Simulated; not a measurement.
Barrier of one jump, Al in V

All numbers below come from DFT PBE, scalar-relativistic, plane waves, PAW. (420 eV cutoff, 4×4×4 k-mesh, shifted by half a step, Gaussian smearing of 0.10 eV, no spin polarisation)

In a supercell of 16 host sites, Al trades places with a neighbouring V vacancy, moving 2.39 Å between the relaxed ends. Climbing-image nudged elastic band at fixed cell with images 0 (start) to 6 (end), the path measured over all atoms, converged to 0.05 eV/Å; the order of the saddle wasn't checked, and the small cell leaves errors of about a tenth of an eV.

Command:

```bash
dft run input.yaml --threads 4 --pin off --max-ram 8192MiB --backend cpu --events-out ev --progress --plain --runs-dir out
```

Input:

```yaml
crystal:
  lattice:
    - [5.9943502986, 0.0, 0.0]
    - [0.0, 5.9943502986, 0.0]
    - [0.0, 0.0, 5.9943502986]
  atoms:
    - { symbol: Al, position: [0.00983907, 0.00983907, 0.00983907] }
    - { symbol: V, position: [0.4960867553, 0.0024349319, 0.0024349319] }
    - { symbol: V, position: [0.0024349319, 0.4960867553, 0.0024349319] }
    - { symbol: V, position: [0.0024349319, 0.0024349319, 0.4960867553] }
    - { symbol: V, position: [0.5029538427, 0.5029538427, -0.0066700562] }
    - { symbol: V, position: [0.5029538427, -0.0066700562, 0.5029538427] }
    - { symbol: V, position: [0.74376163, 0.2566029327, 0.2566029327] }
    - { symbol: V, position: [-0.0066700562, 0.5029538427, 0.5029538427] }
    - { symbol: V, position: [0.2566029327, 0.74376163, 0.2566029327] }
    - { symbol: V, position: [0.2566029327, 0.2566029327, 0.74376163] }
    - { symbol: V, position: [0.4902209616, 0.4902209616, 0.4902209616] }
    - { symbol: V, position: [0.7448701821, 0.7448701821, 0.2537552752] }
    - { symbol: V, position: [0.7448701821, 0.2537552752, 0.7448701821] }
    - { symbol: V, position: [0.2537552752, 0.7448701821, 0.7448701821] }
    - { symbol: V, position: [0.7492825851, 0.7492825851, 0.7492825851] }
basis:
  ecutwfc: 420
  xc_grid: 2
kpoints:
  mp_grid: { grid: [4, 4, 4], shift: [0.5, 0.5, 0.5] }
hamiltonian:
  xc: pbe
scf:
  occupations: { method: gaussian, width: 0.1 }
output:
  forces: true
neb:
  images: 5
  f_tol: 0.05
  max_iterations: 70
  order_check: false
  final_atoms:
    - { symbol: Al, position: [0.2401609283, 0.2401609283, 0.2401609283] }
    - { symbol: V, position: [0.5062383292, -0.006602896, -0.006602896] }
    - { symbol: V, position: [-0.006602896, 0.5062383292, -0.006602896] }
    - { symbol: V, position: [-0.006602896, -0.006602896, 0.5062383292] }
    - { symbol: V, position: [0.5051297872, 0.5051297872, -0.0037552547] }
    - { symbol: V, position: [0.5051297872, -0.0037552547, 0.5051297872] }
    - { symbol: V, position: [0.7539132623, 0.2475650396, 0.2475650396] }
    - { symbol: V, position: [-0.0037552547, 0.5051297872, 0.5051297872] }
    - { symbol: V, position: [0.2475650396, 0.7539132623, 0.2475650396] }
    - { symbol: V, position: [0.2475650396, 0.2475650396, 0.7539132623] }
    - { symbol: V, position: [0.5007174115, 0.5007174115, 0.5007174115] }
    - { symbol: V, position: [0.7470461696, 0.7470461696, 0.2566700625] }
    - { symbol: V, position: [0.7470461696, 0.2566700625, 0.7470461696] }
    - { symbol: V, position: [0.2566700625, 0.7470461696, 0.7470461696] }
    - { symbol: V, position: [0.7597790602, 0.7597790602, 0.7597790602] }
```

Course of the band:

| iteration | largest band force (eV/Å) | climbing image | energies over image 0 (eV) |
| --- | --- | --- | --- |
| 1 | 0.722 | none | 0.000 0.299 0.811 1.051 0.811 0.299 0.000 |
| 2 | 0.270 | 3 | 0.000 0.234 0.667 0.873 0.667 0.234 0.000 |
| 3 | 0.041 | 3 | 0.000 0.229 0.640 0.830 0.640 0.229 0.000 |

Final band:

```csv
image,path (Å),E − E(0) (eV),Al x (Å),Al y (Å),Al z (Å),force on Al (eV/Å)
0,0.00,0.000,0.059,0.059,0.059,0.00
1,0.40,0.229,0.285,0.285,0.285,0.95
2,0.80,0.640,0.515,0.515,0.515,0.84
3,1.20,0.830,0.749,0.749,0.749,0.00
4,1.60,0.640,0.983,0.983,0.983,0.84
5,2.00,0.229,1.214,1.214,1.214,0.95
6,2.39,0.000,1.440,1.440,1.440,0.00
```

Barrier 0.83 eV. The run took 9.9 min on 4 threads of Intel(R) Xeon(R) Processor @ 2.70GHz (shared host), peak memory 3.3 GiB.